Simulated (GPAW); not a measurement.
TaRu:

```xyz
2
Lattice="3.1870 0.0000 0.0000 0.0000 3.1870 0.0000 0.0000 0.0000 3.1870" Properties=species:S:1:pos:R:3 pbc="T T T"
Ta    1.5935    1.5935    1.5935
Ru    0.0000    0.0000    0.0000
```

* Program: GPAW 26.7.0
* Task: relaxation of cell and atoms
* Functional: SCAN
* Potentials or basis: GPAW PAW data sets (gpaw-data 1.2.1)
* Cutoff: 600 eV
* Basis: pw
* k mesh: 7 × 7 × 7
* Occupations: fermi-dirac, width 0.05 eV
* Spin: no spin polarisation

At the start: pressure -11.6 GPa; volume 16.19 Å³/atom.

Question: Where does the relaxation end?

Answer: Over 4 steps the energy falls by 27.0 meV/atom and the volume is 15.46 Å³/atom (-4.5 %); space group Pm-3m (No. 221, to 0.05 Å).

The path:
| step | energy change (eV) | largest force (eV/Å) | pressure (GPa) | volume (Å³) |
| --- | --- | --- | --- | --- |
| 1 | 0.0000 | 0.0000 | -11.58 | 32.37 |
| 2 | -0.0426 | 0.0000 | -5.56 | 31.57 |
| 3 | -0.0538 | 0.0000 | 0.32 | 30.88 |
| 4 | -0.0539 | 0.0000 | -0.01 | 30.92 |

Final structure:
```
Ta Ru
1.0
     3.13858    0.00000    0.00000
     0.00000    3.13858    0.00000
     0.00000    0.00000    3.13858
Ta Ru
1 1
Direct
  0.50000 0.50000 0.50000
  0.00000 0.00000 0.00000
```

Caveat: the real-space grid changes only in steps as the cell moves; the PAW data sets were made with another functional, which shifts forces and pressure a little.

Time and hardware: the SCAN cell relaxation behind this (2 atoms in its input) needed 2.8 min (wall time) on one thread of Arm Neoverse V1. The host was shared with other jobs, which can slow a run.
